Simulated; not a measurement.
## AgI, one cell by several methods

```
Ag I
1.0
     4.58000   -0.04580   -0.04580
    -2.32966    3.98930   -0.01676
    -0.07510   -0.07510    7.51000
Ag I
2 2
Direct
  0.33333 0.66667 0.00000
  0.66667 0.33333 0.50000
  0.33333 0.66667 0.37500
  0.66667 0.33333 0.87500
```

Atom numbers follow the list: Ag1, Ag2, I3, I4.

The cell is COD entry 1011050, as deposited and not checked against the literature; nothing was relaxed. It is an old determination, and later ones may differ. The listed cell was then made from it by scaling, straining or moving an atom.

No spin–orbit coupling, which matters for the heavy atoms here.

Methods: DFT, PBE, PAW with the program's default frozen-core files, scalar-relativistic; DFT, PBE, all-electron PAW with datasets made for the crystal, scalar-relativistic; DFT, PBE, all-electron LAPW, scalar-relativistic.

For PAW: a Γ-centred 8×8×4 k mesh, Fermi–Dirac smearing of 0.01 eV, cutoff 420 eV, no spin polarisation. The crystal-made all-electron datasets (AE datasets) take a cutoff of 240 eV at this cell. LAPW targets a basis error of 0.5 meV/atom. The runs share mesh, smearing and spin set-up. Plane-wave (PAW) pressures include the program's estimate of the Pulay term.

Stress and pressure are positive in compression.

The change that made this cell: equal xy, yz and zx engineering shear strains of -2 %.

No spin–orbit coupling: at heavy atoms the gradients can be off by tens of per cent for that reason.

```
                             quantity     PAW  AE datasets    LAPW
                       pressure (GPa)    2.05         2.06    2.06
                      stress xx (GPa)    2.11         2.12    2.12
                      stress zz (GPa)    1.94         1.95    1.95
                      stress yz (GPa)    0.22         0.22    0.22
                      stress xz (GPa)    0.22         0.22    0.22
                      stress xy (GPa)    0.40         0.40    0.40
               force on Ag1, x (eV/Å)   0.142        0.143   0.143
               force on Ag2, y (eV/Å)   0.057        0.057   0.057
                force on I3, y (eV/Å)  -0.057       -0.057  -0.057
                force on I4, x (eV/Å)  -0.160       -0.160  -0.160
                        band gap (eV)   1.333        1.333   1.333
field gradient Vzz at Ag1 (10²¹ V/m²)   -0.99        -0.98       –
field gradient Vzz at Ag2 (10²¹ V/m²)    0.63         0.64       –
 field gradient Vzz at I3 (10²¹ V/m²)   -2.20        -2.21       –
 field gradient Vzz at I4 (10²¹ V/m²)   -1.05        -1.05       –
```

Time and hardware: 3 timed runs behind this (inputs of 4 atoms) took 59 s to 6.7 min of wall time each, on one thread of Intel Xeon Platinum 8488C (Sapphire Rapids). Launch command: `dft run input.yaml --threads 1 --pin off --max-ram 4096MiB --backend cpu --events-out ev --progress --plain --runs-dir out`. The hosts were shared with other jobs. The program was a development build.
